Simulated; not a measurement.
# SiO2 (I-42d): settings compared

The runs below take SiO2 through relaxation of cell and atoms, single point, with PBE+D3(BJ), PBE.

Everything below comes from runs of the program. Logs are shortened: lines on timing, memory, paths and dates and some standing lists are left out, and cuts for length are marked.

## Step 1: The structure

Symmetry: I-42d, No. 122, tetragonal system. The conventional cell has a = 4.955 Å, b = 4.955 Å, c = 7.311 Å, α = 90.00°, β = 90.00°, γ = 90.00°. Si (site symmetry -4) is surrounded by 4 O at 1.61 Å. O (site symmetry 2) has 2 Si at 1.61 Å as nearest neighbours.

The cell comes from a database or a generator and needn't be the stable form of this composition.

## Step 2: Relaxation of cell and atoms, PBE+D3(BJ)

The input, input.yaml:

```yaml
crystal:
  lattice:
    - [-2.4772904627, 2.4772904627, 3.6556712422]
    - [2.4772904627, -2.4772904627, 3.6556712422]
    - [2.4772904627, 2.4772904627, -3.6556712422]
  atoms:
    - { symbol: Si, position: [0.75, 0.25, 0.5] }
    - { symbol: Si, position: [0.0, 0.0, 0.0] }
    - { symbol: O, position: [0.875, 0.02821387, 0.65321387] }
    - { symbol: O, position: [0.77821387, 0.125, 0.15321387] }
    - { symbol: O, position: [0.97178613, 0.625, 0.84678613] }
    - { symbol: O, position: [0.375, 0.22178613, 0.34678613] }
hamiltonian:
  xc: pbe
  pseudopotentials: { kind: paw }
  dispersion: d3bj
kpoints:
  mp_grid: { grid: [8, 8, 8] }
scf:
  occupations: { method: fermi_dirac, width: 0.05 }
output:
  forces: true
  stress: true
  eigenvalues: true
relax:
  f_tol: 0.01
  max_steps: 40
  cell: { stress_tol: 0.05 }
```

Potentials or basis: built-in PAW.

Run with:

```
$ dft run input.yaml --threads 2 --pin off --max-ram 5632MiB --backend cpu --events-out ev --progress --plain --runs-dir out
```

Output:

```text
Warning: RAYON_NUM_THREADS=2 ignored (pool sized by the plan → 2); use --threads N
Engine: dft, aarch64-unknown-linux-gnu
Pseudopotentials: kind: paw
Pseudopotential: Si, paw, valence charge 4, recommended cutoff 420 eV (normal), Si.paw
Pseudopotential: O, paw, valence charge 6, recommended cutoff 420 eV (normal), O.paw
Functional definition: PBE
  parameter kappa = 0.804
  parameter beta = 0.06672455060314922
  exchange = pbe_x(kappa = kappa, mu = beta*pi^2/3)
  correlation = pbe_c(beta = beta)
Crystal: 6 atoms, lattice volume = 89.739 Å³
Basis set: ecut = 420 eV, 1769 PW (Γ), exchange–correlation on 72×72×72 points (8 copies of the dense FFT grid, shifted against one another)
Bands: 22, of which v1, the nominal top of the filled ones, is band 16 counted from 1 (15 counted from 0)
Symmetry: 8 space group operations
Space group: I-42d (ITA 122), of the structure as read, at distance tolerance 4.5e-5 Å
k-points: 59 of 512 (time reversal used)
Non-local potential: Si, projectors of the file, l = 0: 2, l = 1: 2, l = 2: 2
Non-local potential: O, projectors of the file, l = 0: 2, l = 1: 2, l = 2: 1
PAW form: soft (Blöchl's): semilocal exchange-correlation on the pseudo side does not see the compensation charge
PAW one-centre angular grid: Si, 110 points (default); XC on 64 Gauss nodes
PAW one-centre angular grid: O, 110 points (default); XC on 64 Gauss nodes
Initial density: superposition of atomic densities (neutral atoms: chi_scale 0, normalization atom), corrected by the library's trained network
Initial wavefunctions: pseudopotential atomic-orbital guess
Functional: x = pbe(κ = 0.804, μ = 0.2195149727645171), c = pbe(β = 0.06672455060314922)
SCF iter   1: F=—  HF=-3548.861111 eV  |F-HF|=—  |Δ(HF+E_count)|=         —  Δρ=9.11e-4  dr2=1.75e-4  ethr=1.77e-3  ⟨swp⟩=6.8  Hψ=7771  notcnv=0  defer=2
preconditioner: auto → none  [insulator: Δε(μ)=5.923 eV  Ē_g=16.694 eV  σ=0.050 eV  W_gap=1.00  n_scr=14 (ndim 8)  ℏωp=22.2 eV  f_vac=0.253  D(μ)=0.00/eV (n_scr^D=0)  ε∞_Penn≈2.8]
SCF iter   2: F=—  HF=-3548.863559 eV  |F-HF|=—  |Δ(HF+E_count)|=   2.45e-3  Δρ=5.02e-4  dr2=6.79e-5  ethr=5.47e-7  ⟨swp⟩=2.9  Hψ=3157  notcnv=0  defer=20
SCF iter   3: F=—  HF=-3548.864057 eV  |F-HF|=—  |Δ(HF+E_count)|=   4.98e-4  Δρ=1.77e-4  dr2=1.53e-5  ethr=2.12e-7  ⟨swp⟩=2.0  Hψ=2146  notcnv=0  defer=20
SCF iter   4: F=—  HF=-3548.864082 eV  |F-HF|=—  |Δ(HF+E_count)|=   2.47e-5  Δρ=6.50e-5  dr2=2.23e-6  ethr=4.79e-8  ⟨swp⟩=2.0  Hψ=2141  notcnv=0  defer=20
SCF iter   5: F=—  HF=-3548.864081 eV  |F-HF|=—  |Δ(HF+E_count)|=   5.34e-7  Δρ=2.84e-5  dr2=3.22e-7  ethr=6.97e-9  ⟨swp⟩=2.0  Hψ=1908  notcnv=0  defer=20
SCF iter   6: F=-3548.864081 eV  HF=-3548.864081 eV  |F-HF|=2.08e-9  |Δ(HF+E_count)|=   3.56e-9  Δρ=2.74e-6  dr2=2.34e-9  ethr=3.13e-10  ⟨swp⟩=10.0  Hψ=6434  notcnv=0
SCF 1 converged in 6 iterations: F = -3548.864081 eV  dr2 = 2.34e-9
relax step   1: F+E_penalty+E_count = -3548.86408117 eV  Δ(F+E_penalty+E_count) = +0.000e0 eV  max|allowed force component| = 2.763e-1 eV/Å  Δτ_max = 0.0000 Å  P = +3.071 GPa  Ω = 89.739 Å³  (6 SCF iters, dr2 threshold 1.00e-7 eV, accepted)
Crystal: 6 atoms, lattice volume = 90.396 Å³
Basis set: ecut = 420 eV, 1785 PW (Γ), exchange–correlation on 72×72×72 points (8 copies of the dense FFT grid, shifted against one another)
Initial density: handed on by an earlier stage of this run
Initial wavefunctions: those handed on with the density
iter 1 solved again at ethr=9.61e-6 eV; its pass at ethr=3.10e-3 eV (dr2=3.07e-3 eV) is discarded
SCF iter   1: F=—  HF=-3548.874628 eV  |F-HF|=—  |Δ(HF+E_count)|=         —  Δρ=1.84e-3  dr2=2.74e-3  ethr=9.61e-6  ⟨swp⟩=1.5  Hψ=6425  notcnv=0
preconditioner: auto → none  [insulator: Δε(μ)=5.857 eV  Ē_g=16.600 eV  σ=0.050 eV  W_gap=1.00  n_scr=14 (ndim 8)  ℏωp=22.1 eV  f_vac=0.253  D(μ)=0.00/eV (n_scr^D=0)  ε∞_Penn≈2.8]
SCF iter   2: F=—  HF=-3548.873731 eV  |F-HF|=—  |Δ(HF+E_count)|=   8.98e-4  Δρ=7.93e-4  dr2=3.13e-4  ethr=8.57e-6  ⟨swp⟩=2.0  Hψ=2131  notcnv=0
SCF iter   3: F=—  HF=-3548.873681 eV  |F-HF|=—  |Δ(HF+E_count)|=   4.93e-5  Δρ=2.08e-4  dr2=2.51e-5  ethr=9.79e-7  ⟨swp⟩=2.0  Hψ=2004  notcnv=0
SCF iter   4: F=—  HF=-3548.873675 eV  |F-HF|=—  |Δ(HF+E_count)|=   6.61e-6  Δρ=5.69e-5  dr2=1.26e-6  ethr=7.84e-8  ⟨swp⟩=2.8  Hψ=2337  notcnv=0
SCF iter   5: F=-3548.873675 eV  HF=-3548.873675 eV  |F-HF|=1.07e-8  |Δ(HF+E_count)|=   1.56e-7  Δρ=7.18e-6  dr2=1.81e-8  ethr=1.87e-9  ⟨swp⟩=6.1  Hψ=6116  notcnv=0
SCF 2 converged in 5 iterations: F = -3548.873675 eV  dr2 = 1.81e-8
[... 58 lines left out ...]
preconditioner: auto → none  [insulator: Δε(μ)=5.928 eV  Ē_g=16.562 eV  σ=0.050 eV  W_gap=1.00  n_scr=14 (ndim 8)  ℏωp=22.4 eV  f_vac=0.229  D(μ)=0.00/eV (n_scr^D=0)  ε∞_Penn≈2.8]
SCF iter   2: F=—  HF=-3548.892834 eV  |F-HF|=—  |Δ(HF+E_count)|=   8.40e-5  Δρ=3.58e-4  dr2=4.13e-5  ethr=1.00e-6  ⟨swp⟩=2.1  Hψ=1914  notcnv=0
SCF iter   3: F=—  HF=-3548.892841 eV  |F-HF|=—  |Δ(HF+E_count)|=   6.37e-6  Δρ=1.33e-4  dr2=9.42e-6  ethr=1.29e-7  ⟨swp⟩=2.0  Hψ=2004  notcnv=0
SCF iter   4: F=—  HF=-3548.892839 eV  |F-HF|=—  |Δ(HF+E_count)|=   1.47e-6  Δρ=3.70e-5  dr2=3.08e-7  ethr=2.95e-8  ⟨swp⟩=2.0  Hψ=1998  notcnv=0
SCF iter   5: F=-3548.892839 eV  HF=-3548.892839 eV  |F-HF|=2.97e-9  |Δ(HF+E_count)|=   9.27e-8  Δρ=3.55e-6  dr2=2.90e-9  ethr=8.54e-11  ⟨swp⟩=3.5  Hψ=5972  notcnv=0
SCF 8 converged in 5 iterations: F = -3548.892839 eV  dr2 = 2.90e-9
relax step   8: F+E_penalty+E_count = -3548.89283931 eV  Δ(F+E_penalty+E_count) = -1.018e-3 eV  max|allowed force component| = 8.947e-5 eV/Å  Δτ_max = 0.0053 Å  P = -0.008 GPa  Ω = 88.050 Å³  energy of the carried Pulay correction = +9.043e-4 eV  (5 SCF iters, dr2 threshold 2.73e-8 eV, accepted)
iter 1 solved again at ethr=1.56e-7 eV; its pass at ethr=3.10e-3 eV (dr2=4.98e-5 eV) is discarded
SCF iter   1: F=—  HF=-3548.891896 eV  |F-HF|=—  |Δ(HF+E_count)|=         —  Δρ=2.84e-5  dr2=1.03e-7  ethr=1.56e-7  ⟨swp⟩=3.1  Hψ=11354  notcnv=0
preconditioner: auto → none  [insulator: Δε(μ)=5.925 eV  Ē_g=16.560 eV  σ=0.050 eV  W_gap=1.00  n_scr=14 (ndim 8)  ℏωp=22.4 eV  f_vac=0.229  D(μ)=0.00/eV (n_scr^D=0)  ε∞_Penn≈2.8]
SCF iter   2: F=—  HF=-3548.891905 eV  |F-HF|=—  |Δ(HF+E_count)|=   8.85e-6  Δρ=1.32e-5  dr2=3.19e-8  ethr=3.22e-10  ⟨swp⟩=2.0  Hψ=2244  notcnv=0
SCF iter   3: F=—  HF=-3548.891905 eV  |F-HF|=—  |Δ(HF+E_count)|=   3.82e-8  Δρ=6.02e-6  dr2=4.84e-9  ethr=9.96e-11  ⟨swp⟩=2.0  Hψ=1994  notcnv=0
SCF iter   4: F=-3548.891905 eV  HF=-3548.891905 eV  |F-HF|=5.41e-11  |Δ(HF+E_count)|=   9.59e-9  Δρ=3.99e-7  dr2=4.69e-11  ethr=1.00e-12  ⟨swp⟩=5.4  Hψ=6801  notcnv=0
SCF 9 converged in 4 iterations: F = -3548.891905 eV  dr2 = 4.69e-11
relax step   9: F+E_penalty+E_count = -3548.89190473 eV  Δ(F+E_penalty+E_count) = +9.346e-4 eV  max|allowed force component| = 1.224e-4 eV/Å  Δτ_max = 0.0000 Å  P = -0.019 GPa  Ω = 88.050 Å³  stress off target by 2.96e-2 GPa  SCF on the basis re-selected at this cell (its energy is not comparable with the rows above)  (4 SCF iters)
basis re-selected at this cell: Δ(F+E_penalty+E_count) = +9.346e-4 eV, ΔP = -0.011 GPa vs the last step (what re-selecting the basis moved, of the pressure what is left beyond the Pulay correction that the steps carried, after the strain that the cell walked since its last selection, with what the two solves' SCF thresholds leave and, on support functions, any second-order correction that the steps lacked; it is no measure of the basis error at this ecutwfc). This SCF's stress stands 2.96e-2 GPa from its target on what of the cell is left free (relax.cell.stress_tol is 5.00e-2 GPa) and its largest allowed force component is 1.22e-4 eV/Å (relax.f_tol is 1.00e-2 eV/Å): within both
SCF converged after 4 iterations
Free energy (F): -3548.891905 eV
Harris-Foulkes:  -3548.891905 eV  (|F-HF|=5.41e-11)
Internal energy: -3548.891905 eV  (E = F + TS)
E sigma→0 (E₀):  -3548.891905 eV
Fermi energy:    3.914703 eV
--- Per-component energies (eV) ---
  E_band       = -181.900560
  E_kinetic    = 803.326454
  E_local      = -2270.730675  (includes V_loc(G=0)·N_el)
  E_nonlocal   = 239.983455
  E_hartree    = 836.008507
  E_xc         = -408.207534
  E_vxc        = -473.741629  (∫ρ·V_xc dr)
  E_paw        = -1662.107315  (= ΣΔE_a)
  E_vpaw       = -152.765667  (= ΣTr[D̂ρ^β])
  E_aug_tail   = 0.010316  (compensation charges beyond the density's cutoff)
  E_ewald      = -1086.468864
  E_disp       = -0.706249  (pairwise vdW)
  E_smearing   = -0.000000  (= −TS)
  E_closure    = 0.000000  (closes the sum)
  Σ components = -3548.891905   (vs F -3548.891905, Δ=0.00e0)
--- Forces (eV/Å), atoms counted from 1 ---
  atom   1  Si    -0.00000000     0.00000000     0.00000000
  atom   2  Si     0.00000000    -0.00000000     0.00000000
  atom   3  O     -0.00012236     0.00000000    -0.00000000
  atom   4  O     -0.00000000    -0.00012236     0.00000000
  atom   5  O     -0.00000000     0.00012236     0.00000000
  atom   6  O      0.00012236     0.00000000     0.00000000
  max |Σ_I F_I| component: 4.51e-17 eV/Å
--- Stress (GPa, compression-positive) ---
       -0.029617      -0.000000       0.000000
       -0.000000      -0.029617       0.000000
        0.000000       0.000000       0.002060
  P = ⅓ Tr σ = -0.0191 GPa (-0.191 kbar)
--- Band table (eV; the first three rows and the last of 59) ---
  k-point 0: bands = ["-18.1815", "-16.1340", "-16.1340", "-16.0589", "-8.0303", "-4.4611", "-4.4611", "-4.1275", "-1.6109", "-1.0648", "-0.5631", "-0.5631", "-0.4950", "-0.0188", "0.8555", "0.8555", "6.7811", "9.6201", "11.8384", "11.9087", "11.9087", "12.6841"]
  k-point 1: bands = ["-18.1173", "-16.2342", "-16.1384", "-16.0681", "-7.8801", "-4.6084", "-4.3809", "-4.0401", "-1.6571", "-1.0121", "-0.7785", "-0.5667", "-0.5575", "0.0651", "0.8172", "0.8247", "7.1288", "9.8266", "11.2255", "11.7378", "12.4569", "12.4934"]
  k-point 2: bands = ["-17.9305", "-16.5034", "-16.1477", "-16.0933", "-7.4630", "-4.9712", "-4.1687", "-3.8834", "-1.7726", "-1.1713", "-0.9176", "-0.7561", "-0.5162", "0.1887", "0.7194", "0.7502", "8.0207", "10.3298", "10.7725", "11.3639", "12.3067", "12.5974"]
  k-point 58: bands = ["-17.2614", "-17.2614", "-16.1697", "-16.1697", "-5.9508", "-5.9508", "-3.8706", "-3.8706", "-1.4791", "-1.4791", "-1.0754", "-1.0754", "-0.5916", "-0.5916", "0.6492", "0.6492", "9.8223", "9.8223", "10.7705", "10.7705", "12.6681", "12.6681"]
--- Relaxed structure (7 steps of the walk, 7 accepted, 2 SCFs on fresh bases) ---
  F+E_penalty+E_count = -3548.89190473 eV   max|allowed force component| = 1.224e-4 eV/Å   (the final SCF, on the basis selected at the relaxed cell)
  cell:  # Å, volume = 88.0505 Å³
    - [-2.449800831578001, 2.449800831578001, 3.6678377028617475]
    - [2.449800831578001, -2.449800831578001, 3.6678377028617475]
    - [2.449800831578001, 2.449800831578001, -3.6678377028617475]
  atoms:
    - { symbol: Si, position: [0.75, 0.25, 0.5] }
    - { symbol: Si, position: [1.458854864229131e-20, -1.4588548642291243e-20, 6.620384183831123e-35] }
    - { symbol: O, position: [0.8749999999999999, 0.012836790288829086, 0.637836790288829] }
    - { symbol: O, position: [0.7628367902888291, 0.12499999999999994, 0.13783679028882906] }
    - { symbol: O, position: [0.9871632097111708, 0.6249999999999999, 0.8621632097111709] }
    - { symbol: O, position: [0.375, 0.23716320971117094, 0.36216320971117094] }
```

It took 49 s on 2 threads of Arm Neoverse V2, shared host; peak memory 0.39 GiB.

Results:

- Free energy: -3548.8919 eV
- Relaxed volume: 14.68 Å³/atom
- Relaxed cell: a = 5.045 Å, b = 5.045 Å, c = 5.045 Å, α = 121.90°, β = 121.90°, γ = 86.73°
- Space group after relaxing (to 0.05 Å): I-42d (No. 122)
- Energy gained by relaxing: 4.6 meV/atom
- Ionic steps: 9
- Pressure after relaxing: 0.0 GPa
- Band gap on the k mesh: 5.93 eV, direct

The path:
```csv
step,energy change (eV),largest force (eV/Å),volume (Å³)
1,0.0000,0.2763,89.74
2,-0.0096,0.1835,90.40
3,-0.0140,0.0659,91.06
4,-0.0180,0.0523,90.63
5,-0.0318,0.0240,88.25
6,-0.0317,0.0003,88.33
7,-0.0277,0.0003,88.33
8,-0.0288,0.0001,88.05
9,-0.0278,0.0001,88.05
```

Final structure:
```
CELL_PARAMETERS angstrom
-2.44980 2.44980 3.66784
2.44980 -2.44980 3.66784
2.44980 2.44980 -3.66784
ATOMIC_POSITIONS crystal
Si 0.75000 0.25000 0.50000
Si 0.00000 0.00000 0.00000
O 0.87500 0.01284 0.63784
O 0.76284 0.12500 0.13784
O 0.98716 0.62500 0.86216
O 0.37500 0.23716 0.36216
```

Levels at points of the mesh, in eV from the valence-band top:
```
              k point  band 12  band 13  band 14  band 15  band 16  band 17  band 18  band 19  band 20  band 21
   (0.00, 0.00, 0.00)    -1.42    -1.35    -0.87     0.00     0.00     5.93     8.76    10.98    11.05    11.05
  (0.00, 0.00, -0.50)    -1.91    -0.81    -0.81    -0.26    -0.26     9.26     9.26    10.12    10.12    11.08
  (0.00, -0.50, 0.00)    -1.48    -1.32    -0.71    -0.34    -0.17     8.20     9.15     9.92    10.16    10.87
(-0.50, -0.50, -0.50)    -1.93    -1.45    -1.45    -0.21    -0.21     8.97     8.97     9.91     9.91    11.81
```

Caveat: the plane-wave basis is chosen anew once the cell has moved, so the energies of steps on either side of that aren't comparable; the pressure holds a Pulay correction of +0.5 GPa for the finite cutoff.

## Step 3: Single point, PBE

Changes to input.yaml since step 2:

```diff
@@ -15,3 +15,2 @@
   pseudopotentials: { kind: paw }
-  dispersion: d3bj
 kpoints:
@@ -20,2 +19,4 @@
   occupations: { method: fermi_dirac, width: 0.05 }
+basis:
+  ecutwfc: "600 eV"
 output:
@@ -24,5 +25 @@
   eigenvalues: true
-relax:
-  f_tol: 0.01
-  max_steps: 40
-  cell: { stress_tol: 0.05 }
```

Potentials or basis: built-in PAW.

Run with:

```
$ dft run input.yaml --threads 2 --pin off --max-ram 5632MiB --backend cpu --events-out ev --progress --plain --runs-dir out
```

Run time: 6.4 s. Hardware: 2 threads of Arm Neoverse V2, shared host; peak memory 0.46 GiB.

Results (log left out):

* Free energy: -3548.1976 eV
* Pressure: 4.4 GPa
* Largest force: 0.271 eV/Å
* Band gap on the k mesh: 5.93 eV, direct

Forces on the atoms (eV/Å):
```
Si   0.000  0.000  0.000
Si   0.000  0.000  0.000
O   -0.271  0.000  0.000
O    0.000 -0.271  0.000
O    0.000  0.271  0.000
O    0.271  0.000  0.000
```

Stress tensor (GPa, compression positive):
```
4.49 0.00 0.00
0.00 4.49 0.00
0.00 0.00 4.36
```

Levels at points of the mesh, in eV from the valence-band top:
| k point | band 13 | band 14 | band 15 | band 16 | band 17 | band 18 | band 19 | band 20 |
| --- | --- | --- | --- | --- | --- | --- | --- | --- |
| (0.00, 0.00, 0.00) | -1.54 | -0.70 | 0.00 | 0.00 | 5.93 | 8.87 | 10.67 | 10.67 |
| (0.00, 0.00, -0.50) | -0.97 | -0.97 | -0.34 | -0.34 | 9.15 | 9.15 | 10.27 | 10.27 |
| (0.00, -0.50, 0.00) | -1.49 | -0.79 | -0.49 | -0.14 | 8.24 | 8.99 | 9.76 | 10.26 |
| (-0.50, -0.50, -0.50) | -1.47 | -1.47 | -0.32 | -0.32 | 8.93 | 8.93 | 10.30 | 10.30 |

A k mesh can miss the band edges.

## Step 4: Single point, PBE

Changes to input.yaml since step 3:

```diff
@@ -16,7 +16,5 @@
 kpoints:
-  mp_grid: { grid: [8, 8, 8] }
+  mp_grid: { grid: [13, 13, 13] }
 scf:
   occupations: { method: fermi_dirac, width: 0.05 }
-basis:
-  ecutwfc: "600 eV"
 output:
```

Run with:

```
$ dft run input.yaml --threads 2 --pin off --max-ram 5632MiB --backend cpu --events-out ev --progress --plain --runs-dir out
```

It took 16 s on 2 threads of Arm Neoverse V2, shared host; peak memory 0.55 GiB.

It converged, with:

| Item | Value |
| --- | --- |
| Free energy | -3548.1745 eV |
| Pressure | 4.4 GPa |
| Largest force | 0.271 eV/Å |
| Band gap on the k mesh | 5.92 eV, direct |

Forces in eV/Å, atoms in the order of the input:
```
Si   0.000  0.000  0.000
Si   0.000  0.000  0.000
O   -0.271  0.000  0.000
O    0.000 -0.271  0.000
O    0.000  0.271  0.000
O    0.271  0.000  0.000
```

Stress tensor (GPa, compression positive):
```
4.48 0.00 0.00
0.00 4.48 0.00
0.00 0.00 4.35
```

Levels at points of the mesh, in eV from the valence-band top:
```csv
k point,band 14,band 15,band 16,band 17,band 18,band 19
"(0.00, 0.00, 0.00)",-0.70,0.00,0.00,5.92,8.87,10.67
```

Caveat: odd divisions of the mesh miss points on the zone boundary, where band edges often lie, so the gap on the mesh can be too wide; the pressure holds a Pulay correction of +0.5 GPa for the finite cutoff. Expect the measured gap to be larger: semilocal functionals such as PBE lack the derivative discontinuity.

## Step 5: Overview

| task | level | cell | k mesh | cutoff (eV) | gap on the mesh (eV) | pressure (GPa) | largest force (eV/Å) |
| --- | --- | --- | --- | --- | --- | --- | --- |
| relaxation of cell and atoms | PBE+D3(BJ) | relaxed | 8 × 8 × 8 | 420 | 5.93 | 0.0 | - |
| single point | PBE | as given | 8 × 8 × 8 | 600 | 5.93 | 4.4 | 0.27 |
| single point | PBE | as given | 13 × 13 × 13 | 420 | 5.92 | 4.4 | 0.27 |

Alike in all rows: potentials or basis built-in PAW; no spin polarisation; smearing fermi-dirac 0.05 eV.

Caveats: the plane-wave basis is chosen anew once the cell has moved, so the energies of steps on either side of that aren't comparable (some runs); odd divisions of the mesh miss points on the zone boundary, where band edges often lie, so the gap on the mesh can be too wide (some runs).

Total energies depend on the potentials used, so only differences within one code and one set of settings carry meaning.
